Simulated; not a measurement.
## Equation of state of LiHg

```cif
data_structure
_symmetry_space_group_name_H-M 'P 1'
_symmetry_Int_Tables_number 1
_cell_length_a 3.3013
_cell_length_b 3.3013
_cell_length_c 3.3013
_cell_angle_alpha 90.000
_cell_angle_beta 90.000
_cell_angle_gamma 90.000
_cell_volume 35.98
loop_
_atom_site_label
_atom_site_type_symbol
_atom_site_fract_x
_atom_site_fract_y
_atom_site_fract_z
_atom_site_occupancy
Li1 Li 0.50000 0.50000 0.50000 1
Hg1 Hg 0.00000 0.00000 0.00000 1
```

The runs use the primitive cell with vectors (3.301, 0.000, 0.000), (0.000, 3.301, 0.000), (0.000, 0.000, 3.301) Å, to which the k mesh refers.

Structure from Materials Project entry mp-2012 (possibly hypothetical), not relaxed further.

Spin–orbit coupling is left out, though it moves levels of the heavy atoms by tenths of an eV or more.

All numbers are computed: DFT, r2SCAN, all-electron LAPW, scalar-relativistic; DFT, r2SCAN, PAW with the program's default frozen-core files, scalar-relativistic.

For LAPW: a Γ-centred 10×10×10 k mesh, Fermi–Dirac smearing of 0.05 eV, basis error target 0.25 meV/atom, no spin polarisation. PAW takes a cutoff of 500 eV at this cell (files made with PBE, cores remade for this functional). The runs share mesh, smearing and spin set-up. Plane-wave (PAW) pressures include the program's estimate of the Pulay term.

The cell above is scaled evenly, with fractional coordinates and shape held.

| V/V(cell) | V (Å³/atom) | P, LAPW (GPa) | P, PAW (GPa) | free energy over the lowest listed, PAW (meV/atom) |
| --- | --- | --- | --- | --- |
| 0.9405 | 16.920 | 2.14 | 2.14 | 5.2 |
| 0.9700 | 17.451 | 0.74 | 0.73 | 0.5 |
| 1.0000 | 17.990 | -0.38 | -0.39 | 0.0 |
| 1.0300 | 18.530 | -1.28 | -1.29 | 2.8 |
| 1.0600 | 19.070 | -2.09 | -2.09 | 8.6 |

Question: What do Birch–Murnaghan fits to the pressures give?

Answer: LAPW: V0 = 17.80 Å³/atom, B0 = 37 GPa, B0′ = 5.6; PAW: V0 = 17.80 Å³/atom, B0 = 37 GPa, B0′ = 5.7.

PAW's V0 lies -0.02 % from the all-electron value and its B0 0.0 %. Symmetry fixes shape and coordinates here, so this is the relaxed modulus.

Run times: 10 timed runs behind this (inputs of 2 atoms) took 3.4 to 15 s of wall time each (median 8 s), on one thread of Intel Xeon 6975P-C (Granite Rapids). Launch command: `dft run input.yaml --threads 1 --pin off --max-ram 2048MiB --backend cpu --events-out ev --progress --plain --runs-dir out`. The hosts were shared, so the times are rough. The program was a development build.
